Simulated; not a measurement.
A first try at a convergence test of the k-point mesh of CaGe2, space group P-3m1, using the program through its Python package.

Input file `cage2.extxyz`:
```text
3
Lattice="4.01715467 0.0 0.0 -2.00857733 3.47895799 0.0 0.0 0.0 4.9418712" Properties=species:S:1:pos:R:3 pbc="T T T"
Ca    0.00000000    0.00000000    0.00000000
Ge    2.00857735    1.15965265    2.98433508
Ge   -0.00000002    2.31930534    1.95753612
```

The script, `cage2_kconv.py`:
```python
"""Convergence of CaGe2 with the k-point mesh."""

import dft as az
import matplotlib.pyplot as plt

config = {
    "functional": "LDA",
}

xtal = az.Crystal.from_extxyz("cage2.extxyz")

job = xtal.calculation()
job = job.functional(config["functional"])
job = job.occupations(az.OccupationsMethod.FERMI_DIRAC)
job = job.basis(17 * az.Ha)

rows = []
for value in [1.0, 0.6, 0.4, 0.3]:
    summary = job.kpoints(spacing=value).report
    rows.append((value, summary["free_energy_ev"] / len(summary["lattice"]["sites"]), summary["n_iterations"], summary["n_kpoints"]))

print("spacing (1/A)   F/atom (eV)    iterations      k-points")
for row in rows:
    print(f"{str(row[0]):>12s}  {row[1]:12.5f}  {row[2]:12d}  {row[3]:12d}")

# the last row is the reference
for row in rows[:-1]:
    shift = 1000 * (row[1] - rows[-1][1])
    print(f"{row[0]}: {shift:+.2f} meV/atom" + ("  (within 2 meV)" if abs(shift) < 2 else ""))
plt.figure(figsize=(4.5, 3))
plt.plot([str(row[0]) for row in rows], [1000 * (row[1] - rows[-1][1]) for row in rows], "o-")
plt.xlabel("spacing (1/A)")
plt.ylabel("F - F(last) (meV/atom)")
plt.tight_layout()
plt.savefig("kconv.png", dpi=100)
```

```console
$ python cage2_kconv.py
Traceback (most recent call last):
  File "cage2_kconv.py", line 19, in <module>
    summary = job.kpoints(spacing=value).report
              ^^^^^^^^^^^^^^^^^^^^^^^^^^^^^^^^^
AttributeError: 'Calculation' object has no attribute 'report'
```

What is wrong, and how is it mended?

The fault: the calculation is never run. Mended:

`cage2_kconv.py`:
```python
"""Convergence of CaGe2 with the k-point mesh."""

import dft as az
import matplotlib.pyplot as plt

config = {
    "functional": "LDA",
}

xtal = az.Crystal.from_extxyz("cage2.extxyz")

job = xtal.calculation()
job = job.functional(config["functional"])
job = job.occupations(az.OccupationsMethod.FERMI_DIRAC)
job = job.basis(17 * az.Ha)

rows = []
for value in [1.0, 0.6, 0.4, 0.3]:
    summary = job.kpoints(spacing=value).run(threads=1, backend="cpu").report
    rows.append((value, summary["free_energy_ev"] / len(summary["lattice"]["sites"]), summary["n_iterations"], summary["n_kpoints"]))

print("spacing (1/A)   F/atom (eV)    iterations      k-points")
for row in rows:
    print(f"{str(row[0]):>12s}  {row[1]:12.5f}  {row[2]:12d}  {row[3]:12d}")

# the last row is the reference
for row in rows[:-1]:
    shift = 1000 * (row[1] - rows[-1][1])
    print(f"{row[0]}: {shift:+.2f} meV/atom" + ("  (within 2 meV)" if abs(shift) < 2 else ""))
plt.figure(figsize=(4.5, 3))
plt.plot([str(row[0]) for row in rows], [1000 * (row[1] - rows[-1][1]) for row in rows], "o-")
plt.xlabel("spacing (1/A)")
plt.ylabel("F - F(last) (meV/atom)")
plt.tight_layout()
plt.savefig("kconv.png", dpi=100)
```

With that change:

```console
$ python cage2_kconv.py
spacing (1/A)   F/atom (eV)    iterations      k-points
         1.0   -3401.42077             7             4
         0.6   -3401.85486             7             9
         0.4   -3401.87521             7            17
         0.3   -3401.88484             7            32
1.0: +464.07 meV/atom
0.6: +29.98 meV/atom
0.4: +9.63 meV/atom
```

Notes:
- This cell is a computed structure, which may not be the phase found in nature.
- Shifts are counted from the finest mesh, which is itself no proven limit.
- Wall time of the script: 6.9 s on 1 thread of Arm Neoverse V1, on a shared host, peak memory 0.44 GiB.
